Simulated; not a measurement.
# ZrRu: the crystal squeezed far

The task here is to estimate one member of a computed series from the others.

Computed with an electronic-structure code (DFT PBE, with the methods named in each step, unless a step's input says otherwise).

1 further run of the same task is left out (it didn't finish).

## The starting structure

It takes space group Pm-3m (No. 221, cubic). The conventional cell has a = 3.253 Å, b = 3.253 Å, c = 3.253 Å, α = 90.00°, β = 90.00°, γ = 90.00°. Around Zr (site symmetry m-3m) lie 8 Ru at 2.82 Å. Ru (site symmetry m-3m) has 8 Zr at 2.82 Å as nearest neighbours.

As a file:

```cif
data_structure
_symmetry_space_group_name_H-M 'Pm-3m'
_symmetry_Int_Tables_number 221
_cell_length_a 3.2530
_cell_length_b 3.2530
_cell_length_c 3.2530
_cell_angle_alpha 90.000
_cell_angle_beta 90.000
_cell_angle_gamma 90.000
_cell_volume 34.42
loop_
_atom_site_label
_atom_site_type_symbol
_atom_site_symmetry_multiplicity
_atom_site_Wyckoff_symbol
_atom_site_fract_x
_atom_site_fract_y
_atom_site_fract_z
_atom_site_occupancy
Zr1 Zr 1 b 0.50000 0.50000 0.50000 1
Ru1 Ru 1 a 0.00000 0.00000 0.00000 1
```

The file gives the conventional cell by its symmetry; the runs use the cell typed in the input.

Whether this phase is the stable one at these pressures isn't tested.

Atoms are numbered in the order of the input: Zr1, Ru2.

Set-up of the first run:

input.yaml

```yaml
crystal:
  lattice:
    - [3.253, 0.0, 0.0]
    - [0.0, 3.253, 0.0]
    - [0.0, 0.0, 3.253]
  atoms:
    - { symbol: Zr, position: [0.5, 0.5, 0.5] }
    - { symbol: Ru, position: [0.0, 0.0, 0.0] }
kpoints:
  mp_grid: { grid: [11, 11, 11] }
  band_path:
    path:
      - [0.0, 0.0, 0.0]
      - [0.0, 0.5, 0.0]
      - [0.5, 0.5, 0.0]
      - [0.0, 0.0, 0.0]
      - [0.5, 0.5, 0.5]
      - [0.0, 0.5, 0.0]
      - [0.5, 0.5, 0.5]
      - [0.5, 0.5, 0.0]
    npoints: 14
scf:
  occupations: { method: fermi_dirac, width: 0.05 }
hamiltonian:
  xc: pbe
  pseudopotentials: { kind: all_electron, lapw: { basis_error: 0.001 } }
output:
  forces: true
  stress: true
  eigenvalues: true
  populations: true
```

Command:

```console
$ dft run input.yaml --threads 1 --pin off --max-ram 2048MiB --backend cpu --events-out ev --progress --plain --runs-dir out
```

Steps of the session up to this table: The reference volume, LAPW; Volume scaled by 1, norm-conserving; Volume scaled by 0.8, LAPW; Volume scaled by 0.65, LAPW; Volume scaled by 0.45, LAPW; Volume scaled by 0.45, crystal datasets.

One of the session's tables, all rows but one given; the rest of the session is left out.

```
          method  volume over the first  volume (Å³/atom)  pressure (GPa)
            LAPW                      1            17.212            2.90
            LAPW                    0.8                 ?               ?
            LAPW                   0.65            11.188          200.73
            LAPW                   0.45             7.745          743.76
             PAW                      1            17.212            2.91
             PAW                    0.8            13.769           71.48
             PAW                   0.65            11.188          200.93
             PAW                   0.45             7.745          744.48
crystal datasets                   0.45             7.745          743.76
 norm-conserving                      1            17.212            2.91
```

**Question.** Estimate the row for LAPW, 0.8.

The run gave: volume (Å³/atom): 13.769; pressure (GPa): 71.42.

Limits of these values: Warnings in the runs' records: crystal datasets made, gradients without spin orbit.

Timing: 10 timed runs behind this (inputs of 2 atoms) took 1.4 to 19 s of wall time each (median 7.5 s), on one thread of Intel Xeon Platinum 8488C (Sapphire Rapids). The hosts were shared, so the times are rough. The program was a development build.
